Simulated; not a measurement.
# BeH₄NF₃ — 9Be NMR of the central transition

Cell: a computed structure from the Materials Project (it need not be an observed phase).

Space group P2_12_12_1 (No. 19); a = 4.3714, b = 6.0178, c = 13.9582 Å.

| site | Wyckoff | site symmetry | x | y | z |
| --- | --- | --- | --- | --- | --- |
| Be | 4a | 1 | 0.5915 | 0.5286 | 0.6184 |
| H5 | 4a | 1 | 0.0051 | 0.0566 | 0.7164 |
| H9 | 4a | 1 | 0.2105 | 0.9516 | 0.6246 |
| H13 | 4a | 1 | 0.8203 | 0.9478 | 0.6230 |
| H17 | 4a | 1 | 0.0075 | 0.1974 | 0.6121 |
| N | 4a | 1 | 0.0125 | 0.0378 | 0.6433 |
| F25 | 4a | 1 | 0.8673 | 0.4486 | 0.5669 |
| F29 | 4a | 1 | 0.4323 | 0.3803 | 0.6853 |
| F33 | 4a | 1 | 0.5133 | 0.7688 | 0.6084 |

One atom of each set is listed.

Method: Kohn–Sham DFT, r2SCAN, plane waves and PAW, scalar-relativistic, 500 eV cutoff, Γ-centred 6×4×2 k-points, Fermi–Dirac smearing 0.02 eV.

9Be has I = 3/2 and Q = 52.88 mb (Pyykkö 2018); at 18.8 T its Larmor frequency is ν₀ = 112.5 MHz. Only the quadrupole interaction is simulated: positions count from each site's isotropic chemical shift, and J coupling is left out, as are shift anisotropy and dipolar coupling, which fast spinning averages.

Simulated pattern of one Be site (fast magic-angle spinning, Gaussian broadening 0.03 kHz):

```
offset (kHz)  height
      -1.297       0
      -1.257       1
      -1.217       7
      -1.177       7
      -1.137       7
      -1.097       7
      -1.057       8
      -1.017       8
      -0.977       8
      -0.937       8
      -0.897       9
      -0.857      12
      -0.817      42
      -0.777      64
      -0.737      93
      -0.697      73
      -0.657      60
      -0.617      54
      -0.577      52
      -0.537      51
      -0.497      50
      -0.457      51
      -0.417      53
      -0.377      56
      -0.337      62
      -0.297      71
      -0.257      97
      -0.217     100
      -0.177      74
      -0.137      48
      -0.097       3
      -0.057       0
```

**Question.** Which |C_Q| and η does the pattern imply?

**Answer.** The pattern spans 1.12 kHz before broadening and its centre of gravity is at -0.499 kHz, which fixes P_Q; the places of the horns and steps fix η. That gives P_Q = 1.50 MHz, |C_Q| = 1.49 MHz and η = 0.16. The sign of C_Q can't be read from the pattern.

At Be V_zz stands upright on the plane through its three neighbours (within 1°).

The largest force is 0.7 eV/Å, so the atoms aren't at the calculated equilibrium and relaxing them would move these values.

Run time: the run behind this (36 atoms in its input) took 3.8 min on one thread of Arm Neoverse V1. Launch command: `dft run input.yaml --threads 1 --pin off --max-ram 2560MiB --backend cpu --events-out ev --progress --plain --runs-dir out`. The host was shared, so the time is rough. The program was a development build.
